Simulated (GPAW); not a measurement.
# Ir (Fm-3m) in GPAW: a series of runs

One crystal, Ir, is run at these levels: PBEsol, PBEsol+D3, PBEsol+D3(BJ), PBEsol+D3(BJ)+ATM; tasks: relaxation of cell and atoms.

All numbers are computed with GPAW 26.7.0; they aren't measurements. Logs are shortened: lines on timing, memory, paths and dates and some standing lists are left out, and cuts for length are marked. The log counts tension as positive stress, the text compression.

**1. The structure**

Symmetry: Fm-3m, No. 225, cubic system. Conventional cell: a = 3.831 Å, b = 3.831 Å, c = 3.831 Å, α = 90.00°, β = 90.00°, γ = 90.00°. Ir (site symmetry m-3m) is surrounded by 12 Ir at 2.71 Å.

**2. Relaxation of cell and atoms, PBEsol**

run.py reads:

```python
from ase import Atoms
from ase.filters import FrechetCellFilter
from ase.io import write
from ase.optimize import BFGS
from gpaw import GPAW, PW, setup_paths

setup_paths.insert(0, '.')

atoms = Atoms(['Ir'],
              cell=[[0.0, 1.9156, 1.9156],
                    [1.9156, 0.0, 1.9156],
                    [1.9156, 1.9156, 0.0]],
              scaled_positions=[[0.0, 0.0, 0.0]],
              pbc=True)

calc = GPAW(mode=PW(600),
            xc='PBEsol',
            kpts={'size': (12, 12, 12), 'gamma': True},
            occupations={'name': 'fermi-dirac', 'width': 0.05},
            nbands=16,
            convergence={'density': 1e-05, 'forces': 0.0001},
            maxiter=150,
            txt='gpaw.txt')
atoms.calc = calc
opt = BFGS(FrechetCellFilter(atoms), trajectory='relax.traj', logfile='-')
done = opt.run(fmax=0.02, steps=60)
calc.write('gs.gpw')
write('result.traj', atoms)
print('Converged:', done)
print('Cell:', atoms.cell.cellpar().round(4))
print('Volume:', round(atoms.get_volume(), 4))
print(atoms.get_scaled_positions().round(5))
```

Potentials or basis: PAW data sets generated in the run's folder for this functional, pw.

The run is started by

```bash
gpaw-setup -f PBEsol Ir
OMP_NUM_THREADS=1 python run.py
```

gpaw.txt:

```text
__  _  _
 | _ |_)|_||  |
 |__||  | ||/\| - 26.7.0

Input parameters:
  mode=PW(ecut=600.0),
  convergence={'density': 1e-05, 'forces': 0.0001},
  kpts=MonkhorstPack(size=(12, 12, 12), gamma=True),
  maxiter=150,
  nbands=16,
  occupations=Occupations(name='fermi-dirac', width=0.05),
  xc=XC(name='PBEsol')

Diagonalizing LCAO Hamiltonian
Converting LCAO to pw mode

       Ir

Atoms  # Å, Bohr magnetons
|   | symbol |        x |        y |        z |    initial magnetic moments |
|---|--------|----------|----------|----------|-----------------------------|
| 0 |     Ir | 0.000000 | 0.000000 | 0.000000 | ( 0.0000,  0.0000,  0.0000) |

Unit cell  # Å
| periodic |        x |        y |        z |  lengths |    angles |
|----------|----------|----------|----------|----------|-----------|
|      yes | 0.000000 | 1.915600 | 1.915600 | 2.709068 | 60.000000 |
|      yes | 1.915600 | 0.000000 | 1.915600 | 2.709068 | 60.000000 |
|      yes | 1.915600 | 1.915600 | 0.000000 | 2.709068 | 60.000000 |

Number of symmetries: 48
Symmetry operations  # r_c * U_cc + t_c -> r_c
|    | kind |            matrix            |
|----|------|------------------------------|
|  0 |  σ   |  1, 0, 0,  1, 0,-1,  1,-1, 0 |
|  1 |  C2  |  1, 0, 0,  1,-1, 0,  1, 0,-1 |
|  2 |  E   |  1, 0, 0,  0, 1, 0,  0, 0, 1 |
|  3 |  σ   |  1, 0, 0,  0, 0, 1,  0, 1, 0 |
|  4 |  C4  |  1, 0,-1,  1, 0, 0,  1,-1, 0 |
|  5 |  S6  |  1, 0,-1,  1,-1, 0,  1, 0, 0 |
|  6 |  σ   |  1, 0,-1,  0, 1,-1,  0, 0,-1 |
|  7 |  C3  |  1, 0,-1,  0, 0,-1,  0, 1,-1 |
|  8 |  S6  |  1,-1, 0,  1, 0, 0,  1, 0,-1 |
|  9 |  C4  |  1,-1, 0,  1, 0,-1,  1, 0, 0 |
| 10 |  C3  |  1,-1, 0,  0,-1, 1,  0,-1, 0 |
| 11 |  σ   |  1,-1, 0,  0,-1, 0,  0,-1, 1 |
| 12 |  σ   |  0, 1, 0,  1, 0, 0,  0, 0, 1 |
| 13 |  C4  |  0, 1, 0,  0, 1,-1, -1, 1, 0 |
[... 182 lines left out ...]
|          4 |        10.979 |     2.000 |
|          5 |        10.979 |     2.000 |
[... 8 lines left out ...]
|         14 |        48.826 |     0.000 |
|         15 |        48.826 |     0.000 |

No gap
No difference between direct/indirect transitions

Stress tensor  # eV/Ang^3
|         x |         y |        z |
|-----------|-----------|----------|
|  0.012345 | -0.000000 | 0.000000 |
| -0.000000 |  0.012345 | 0.000000 |
|  0.000000 |  0.000000 | 0.012345 |

Forces  # eV/Ang
|        x |        y |       z |
|----------|----------|---------|
| -0.00000 | -0.00000 | 0.00000 |  # Ir   0

Interpolating wave functions to new cell

       Ir

Atoms  # Å, Bohr magnetons
|   | symbol |         x |         y |        z |    initial magnetic moments |
|---|--------|-----------|-----------|----------|-----------------------------|
| 0 |     Ir | -0.000000 | -0.000000 | 0.000000 | ( 0.0000,  0.0000,  0.0000) |

Unit cell  # Å
| periodic |         x |         y |         z |  lengths |    angles |
|----------|-----------|-----------|-----------|----------|-----------|
|      yes | -0.000000 |  1.910857 |  1.910857 | 2.702359 | 60.000000 |
|      yes |  1.910857 | -0.000000 |  1.910857 | 2.702359 | 60.000000 |
|      yes |  1.910857 |  1.910857 | -0.000000 | 2.702359 | 60.000000 |

Number of symmetries: 48
Symmetry operations  # r_c * U_cc + t_c -> r_c
|    | kind |            matrix            |
|----|------|------------------------------|
|  0 |  σ   |  1, 0, 0,  1, 0,-1,  1,-1, 0 |
|  1 |  C2  |  1, 0, 0,  1,-1, 0,  1, 0,-1 |
|  2 |  E   |  1, 0, 0,  0, 1, 0,  0, 0, 1 |
|  3 |  σ   |  1, 0, 0,  0, 0, 1,  0, 1, 0 |
|  4 |  C4  |  1, 0,-1,  1, 0, 0,  1,-1, 0 |
|  5 |  S6  |  1, 0,-1,  1,-1, 0,  1, 0, 0 |
|  6 |  σ   |  1, 0,-1,  0, 1,-1,  0, 0,-1 |
|  7 |  C3  |  1, 0,-1,  0, 0,-1,  0, 1,-1 |
|  8 |  S6  |  1,-1, 0,  1, 0, 0,  1, 0,-1 |
|  9 |  C4  |  1,-1, 0,  1, 0,-1,  1, 0, 0 |
| 10 |  C3  |  1,-1, 0,  0,-1, 1,  0,-1, 0 |
| 11 |  σ   |  1,-1, 0,  0,-1, 0,  0,-1, 1 |
| 12 |  σ   |  0, 1, 0,  1, 0, 0,  0, 0, 1 |
| 13 |  C4  |  0, 1, 0,  0, 1,-1, -1, 1, 0 |
[... 144 lines left out ...]
SCF iterations
|iter     | |      energy | eigst |  dens |force |
|---------|-|-------------|-------|-------|------|
|iter:   1| |  -10.369875 | -2.57 |       |      |
|iter:   2| |  -10.369425 | -5.54 | -2.32 |      |
|iter:   3| |  -10.367778c| -4.48 | -2.37 |      |
|iter:   4| |  -10.367840c| -5.51 | -3.25 |      |
|iter:   5| |  -10.367876c| -5.30 | -3.56 |      |
|iter:   6| |  -10.367876c| -8.27c| -4.61 |      |
|iter:   7| |  -10.367876c| -7.79c| -4.97 |      |
|iter:   8| |  -10.367876c| -8.90c| -6.50c|      |
|iter:   9| |  -10.367876c| -9.66c| -6.97c|-24.68c|

Converged in 9 steps
Energy contributions relative to reference atoms: (reference = -484347.881821)

Energy contributions:
  Kinetic:           4.156047
  Coulomb:          -3.632102
  Zero:             -0.245333
  External:          0.000000
  Xc:              -10.644171
  Entropy:          -0.004637
  Spinorbit:         0.000000
  ----------------------------
  Free energy:     -10.370195
  Extrapolated:    -10.367876
[... 11 lines left out ...]
|          4 |        11.097 |     2.000 |
|          5 |        11.097 |     2.000 |
[... 8 lines left out ...]
|         14 |        49.171 |     0.000 |
|         15 |        49.171 |     0.000 |

No gap
No difference between direct/indirect transitions

Stress tensor  # eV/Ang^3
|         x |         y |         z |
|-----------|-----------|-----------|
| -0.005550 |  0.000000 |  0.000000 |
|  0.000000 | -0.005550 |  0.000000 |
|  0.000000 |  0.000000 | -0.005550 |

Forces  # eV/Ang
|       x |       y |       z |
|---------|---------|---------|
| 0.00000 | 0.00000 | 0.00000 |  # Ir   0

Interpolating wave functions to new cell

       Ir

Atoms  # Å, Bohr magnetons
|   | symbol |         x |         y |        z |    initial magnetic moments |
|---|--------|-----------|-----------|----------|-----------------------------|
| 0 |     Ir | -0.000000 | -0.000000 | 0.000000 | ( 0.0000,  0.0000,  0.0000) |

Unit cell  # Å
| periodic |         x |         y |         z |  lengths |    angles |
|----------|-----------|-----------|-----------|----------|-----------|
|      yes | -0.000000 |  1.912319 |  1.912319 | 2.704427 | 60.000000 |
|      yes |  1.912319 | -0.000000 |  1.912319 | 2.704427 | 60.000000 |
|      yes |  1.912319 |  1.912319 | -0.000000 | 2.704427 | 60.000000 |

Number of symmetries: 48
Symmetry operations  # r_c * U_cc + t_c -> r_c
|    | kind |            matrix            |
|----|------|------------------------------|
|  0 |  σ   |  1, 0, 0,  1, 0,-1,  1,-1, 0 |
|  1 |  C2  |  1, 0, 0,  1,-1, 0,  1, 0,-1 |
|  2 |  E   |  1, 0, 0,  0, 1, 0,  0, 0, 1 |
|  3 |  σ   |  1, 0, 0,  0, 0, 1,  0, 1, 0 |
|  4 |  C4  |  1, 0,-1,  1, 0, 0,  1,-1, 0 |
|  5 |  S6  |  1, 0,-1,  1,-1, 0,  1, 0, 0 |
|  6 |  σ   |  1, 0,-1,  0, 1,-1,  0, 0,-1 |
|  7 |  C3  |  1, 0,-1,  0, 0,-1,  0, 1,-1 |
|  8 |  S6  |  1,-1, 0,  1, 0, 0,  1, 0,-1 |
|  9 |  C4  |  1,-1, 0,  1, 0,-1,  1, 0, 0 |
| 10 |  C3  |  1,-1, 0,  0,-1, 1,  0,-1, 0 |
| 11 |  σ   |  1,-1, 0,  0,-1, 0,  0,-1, 1 |
| 12 |  σ   |  0, 1, 0,  1, 0, 0,  0, 0, 1 |
| 13 |  C4  |  0, 1, 0,  0, 1,-1, -1, 1, 0 |
[... 180 lines left out ...]
|          4 |        11.060 |     2.000 |
|          5 |        11.060 |     2.000 |
[... 8 lines left out ...]
|         14 |        49.064 |     0.000 |
|         15 |        49.064 |     0.000 |

No gap
No difference between direct/indirect transitions

Stress tensor  # eV/Ang^3
|        x |        y |        z |
|----------|----------|----------|
| 0.000048 | 0.000000 | 0.000000 |
| 0.000000 | 0.000048 | 0.000000 |
| 0.000000 | 0.000000 | 0.000048 |

Forces  # eV/Ang
|        x |        y |        z |
|----------|----------|----------|
| -0.00000 | -0.00000 | -0.00000 |  # Ir   0

# Writing to gs.gpw (mode='')
```

stdout:

```text
Step          Energy          fmax
BFGS:    0      -10.369943        0.173550
BFGS:    1      -10.370195        0.077442
BFGS:    2      -10.370306        0.000670
Converged: True
Cell: [ 2.7044  2.7044  2.7044 60.     60.     60.    ]
Volume: 13.9866
[[0. 0. 0.]]
```

It took 16 s on 1 thread of AMD EPYC 9R45 (Zen 5), shared host; peak memory 0.16 GiB.

Results:

```
Free energy                            : -10.3703 eV
Relaxed volume                         : 13.99 Å³/atom
Relaxed cell                           : a = 2.704 Å, b = 2.704 Å, c = 2.704 Å, α = 60.00°, β = 60.00°, γ = 60.00°
Space group after relaxing (to 0.05 Å) : Fm-3m (No. 225)
Energy gained by relaxing              : 0.4 meV/atom
Ionic steps                            : 3
Pressure after relaxing                : 0.0 GPa
Band gap on the k mesh                 : none (metal or under the smearing width)
```

The path:
```tsv
step	energy change (eV)	largest force (eV/Å)	pressure (GPa)	volume (Å³)
1	0.0000	0.0000	-1.98	14.06
2	-0.0003	0.0000	0.89	13.95
3	-0.0004	0.0000	-0.01	13.99
```

Final structure:
```
Ir
1.0
     0.00000    1.91232    1.91232
     1.91232    0.00000    1.91232
     1.91232    1.91232    0.00000
Ir
1
Direct
  0.00000 0.00000 0.00000
```

Caveat: the real-space grid changes only in steps as the cell moves.

**3. Relaxation of cell and atoms, PBEsol+D3**

run.py: that of step 2 with these lines changed.

```diff
@@ -1,2 +1,3 @@
 from ase import Atoms
+from ase.calculators.mixing import SumCalculator
 from ase.filters import FrechetCellFilter
@@ -4,2 +5,3 @@
 from ase.optimize import BFGS
+from dftd3.ase import DFTD3
 from gpaw import GPAW, PW, setup_paths
@@ -23,3 +25,3 @@
             txt='gpaw.txt')
-atoms.calc = calc
+atoms.calc = SumCalculator([calc, DFTD3(method='pbesol', damping='d3zero')])
 opt = BFGS(FrechetCellFilter(atoms), trajectory='relax.traj', logfile='-')
```

Potentials or basis: PAW data sets generated in the run's folder for this functional, pw.

The run is started by

```bash
gpaw-setup -f PBEsol Ir
OMP_NUM_THREADS=1 python run.py
```

Run time: 17 s. Hardware: 1 thread of AMD EPYC 9R45 (Zen 5), shared host; peak memory 0.17 GiB.

The run converged. Its results:

| Property | Result |
| --- | --- |
| Free energy | -10.9584 eV |
| Relaxed volume | 13.70 Å³/atom |
| Relaxed cell | a = 2.686 Å, b = 2.686 Å, c = 2.686 Å, α = 60.00°, β = 60.00°, γ = 60.00° |
| Space group after relaxing (to 0.05 Å) | Fm-3m (No. 225) |
| Energy gained by relaxing | 11.7 meV/atom |
| Ionic steps | 3 |
| Pressure after relaxing | -0.2 GPa |
| Band gap on the k mesh | none (metal or under the smearing width) |
| Dispersion energy per atom | -0.596 eV |

The path:
```csv
step,energy change (eV),largest force (eV/Å),pressure (GPa),volume (Å³)
1,0.0000,0.0000,-10.18,14.06
2,-0.0092,0.0000,4.96,13.53
3,-0.0117,0.0000,-0.19,13.70
```

Final structure:
```cif
data_structure
_symmetry_space_group_name_H-M 'P 1'
_symmetry_Int_Tables_number 1
_cell_length_a 2.6856
_cell_length_b 2.6856
_cell_length_c 2.6856
_cell_angle_alpha 60.000
_cell_angle_beta 60.000
_cell_angle_gamma 60.000
_cell_volume 13.70
loop_
_atom_site_label
_atom_site_type_symbol
_atom_site_fract_x
_atom_site_fract_y
_atom_site_fract_z
_atom_site_occupancy
Ir1 Ir 0.00000 0.00000 0.00000 1
```

Levels at points of the mesh, in eV from the Fermi level:
| k point | band 4 | band 5 | band 6 | band 7 | band 8 | band 9 | band 10 | band 11 |
| --- | --- | --- | --- | --- | --- | --- | --- | --- |
| (0.00, 0.00, 0.00) | -11.50 | -4.12 | -4.12 | -4.12 | -1.29 | -1.29 | 13.82 | 19.64 |
| (0.50, 0.50, 0.00) | -8.33 | -7.73 | 0.90 | 1.54 | 1.54 | 1.61 | 10.96 | 11.64 |
| (0.50, 0.50, 0.50) | -8.47 | -4.24 | -4.24 | -0.93 | 0.92 | 0.92 | 7.59 | 13.40 |

Caveat: the real-space grid changes only in steps as the cell moves; pairwise dispersion overbinds metals, which lowers pressure and volume.

(Continued in part 2 of 2.)
